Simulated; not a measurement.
This script for a calculation of the elastic constants of LuN, space group Fm-3m with the DFT code, driven from Python holds a mistake.

Script `lun.py`:
```python
"""Stiffness tensor and moduli of LuN."""

from dataclasses import replace

import dft as az
import numpy as np

XC = "PBEsol"
CUTOFF_EV = 510
KMESH = (8, 8, 8)


def main() -> None:
    lattice = az.Lattice.of(
        (0.0, 2.383, 2.383),
        (2.383, 0.0, 2.383),
        (2.383, 2.383, 0.0),
    )
    sites = [
        ("Lu", (0.0, 0.0, 0.0)),
        ("N", (0.5, 0.5, 0.5)),
    ]
    structure = az.Crystal(lattice=lattice)
    for symbol, position in sites:
        structure = structure.atom(symbol, position)

    calc = (
        structure.calculation()
        .functional(XC)
        .pseudopotentials("paw")
        .basis(CUTOFF_EV)
        .occupations(az.OccupationsMethod.FIXED)
        .kpoints(*KMESH)
    )
    # first bring the cell to zero stress
    rest = calc.relax(cell=True).run().lattice
    relaxed = az.Crystal(lattice=az.Lattice.of(rest.cell_ang))
    for site in rest.sites:
        relaxed = relaxed.atom(site.symbol, site.position_frac)
    calc = replace(calc, crystal=relaxed)
    print("relaxed volume {:.3f} A^3".format(abs(np.linalg.det(rest.cell_ang))))
    result = calc.elastic(az.ElasticMode.RELAXED_ION, amplitude=0.003).run()
    elastic = result.elastic

    print(np.array2string(np.round(elastic.c_gpa, 1) + 0.0, suppress_small=True))
    print("Voigt stress of the unstrained cell (GPa, tension positive):", np.round(elastic.sigma0_gpa, 3) + 0.0)
    print("smallest eigenvalue of C:", round(elastic.stability.min_eigenvalue_gpa, 1), "GPa; tensor positive definite:", elastic.stability.min_eigenvalue_gpa > 0)
    # averaged moduli need a positive definite tensor
    if elastic.stability.min_eigenvalue_gpa > 0:
        m = elastic.moduli
        print(f"K = {m.k_hill_gpa:.1f}, G = {m.g_hill_gpa:.1f}, E = {m.youngs_gpa:.1f} GPa, Poisson ratio {m.poisson:.3f}, K/G = {m.k_hill_gpa / m.g_hill_gpa:.2f}")


if __name__ == "__main__":
    main()
```

```console
$ python lun.py
RunWarning: iter 1: σ=0 fill of 15 bands saw a band overlap (occupied 16.7083 eV > unoccupied 16.3301 eV) — on an unconverged iterate often a transient of an unconverged empty band; one that stands [...]
RunWarning: the bands overlap at the fill by count (15 filled at each k-point of a channel): the highest filled level, 17.326775 eV at k-index 0, stands 0.3527 eV over the lowest empty one, 16.974086 [...]
relaxed volume 26.025 A^3
[[400.1  78.   78.    0.    0.    0. ]
 [ 78.  400.1  78.    0.    0.    0. ]
 [ 78.   78.  400.1   0.    0.    0. ]
 [  0.    0.    0.  149.8   0.    0. ]
 [  0.    0.    0.    0.  149.8   0. ]
 [  0.    0.    0.    0.    0.  149.8]]
Voigt stress of the unstrained cell (GPa, tension positive): [0.012 0.012 0.012 0.    0.    0.   ]
smallest eigenvalue of C: 149.8 GPa; tensor positive definite: True
K = 185.4, G = 154.2, E = 362.1 GPa, Poisson ratio 0.174, K/G = 1.20
```
(Warnings from the package without file and line, shortened, repeats left out.)

No error stopped it. What is wrong with the input all the same?

The fault: fixed occupations, though the bands overlap at this level of theory. Mended:

```diff
--- before
+++ after
@@ -9,2 +9,4 @@
 CUTOFF_EV = 510
+OCCUPATIONS = "fermi_dirac"
+SIGMA = 0.05
 KMESH = (8, 8, 8)
@@ -31,3 +33,3 @@
         .basis(CUTOFF_EV)
-        .occupations(az.OccupationsMethod.FIXED)
+        .occupations(OCCUPATIONS, width=SIGMA)
         .kpoints(*KMESH)
```

After the fix:

`python lun.py` gives:
```text
relaxed volume 25.983 A^3
[[400.2  77.1  77.1   0.    0.    0. ]
 [ 77.1 400.2  77.1   0.    0.    0. ]
 [ 77.1  77.1 400.2   0.    0.    0. ]
 [  0.    0.    0.  148.9   0.    0. ]
 [  0.    0.    0.    0.  148.9   0. ]
 [  0.    0.    0.    0.    0.  148.9]]
Voigt stress of the unstrained cell (GPa, tension positive): [0.014 0.014 0.014 0.    0.    0.   ]
smallest eigenvalue of C: 148.9 GPa; tensor positive definite: True
K = 184.8, G = 153.8, E = 361.3 GPa, Poisson ratio 0.174, K/G = 1.20
```

Reading the output:
- For a metal this k-point mesh is coarse: on a finer one energies can move by several to tens of meV an atom and pressures by half a GPa or more, differences at one mesh by less.
- A positive definite tensor excludes instabilities under uniform strain alone; phonons elsewhere in the zone can still be imaginary.
- The starting cell is as deposited in a crystallographic database; the results hold for this polymorph, which needn't be the stable one.
- The constants belong to the cell that was strained; where it wasn't relaxed first it may be under stress.
- Run time: 37 s on 1 thread of Arm Neoverse V1 (shared host), peak memory 0.44 GiB.

(A comment or docstring line of the script was reworded after the run, the code is as it ran.)
